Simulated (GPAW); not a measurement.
MnSe:

```
Se Mn
1.0
     0.00000    5.46858    5.46858
     2.73429    0.00000    2.73429
     2.73429    2.73429    0.00000
Se Mn
2 2
Direct
  0.25000 0.50000 0.50000
  0.75000 0.50000 0.50000
  0.00000 0.00000 0.00000
  0.50000 0.00000 0.00000
```

The cell is a database's computed one.

Base run:

| Item | Value |
| --- | --- |
| Program | GPAW 26.7.0 |
| Functional | PBEsol |
| Potentials or basis | PAW data sets generated in the run's folder for this functional |
| Cutoff | 600 eV |
| Basis | pw |
| k mesh | 8 × 8 × 8 |
| Occupations | fermi-dirac, width 0.05 eV |
| Spin | collinear spin, antiferromagnetic start |
| Starting moments | [0.0, 0.0, 4.0, -4.0] μB |

Its results: band gap on the k mesh 0.62 eV; pressure -5.9 GPa.

**Question.** The run is repeated on the same cell with these changes: spin from collinear spin, antiferromagnetic start to no spin polarisation. What comes out?

**Answer.** Band gap on the k mesh none (metal or under the smearing width); pressure -22.2 GPa.

Caveats: semilocal functionals often make such compounds metallic where correlation or magnetic order opens a gap, which also shifts bond lengths (some runs).

A k mesh can miss the band edges.

Of two timed runs behind this (PBEsol single point; inputs of 4 atoms), the shorter took 5.2 min of wall time and the longer 8.8 min, on one thread of AMD EPYC 7R43 (Zen 3). The hosts were shared with other jobs, which can slow a run.
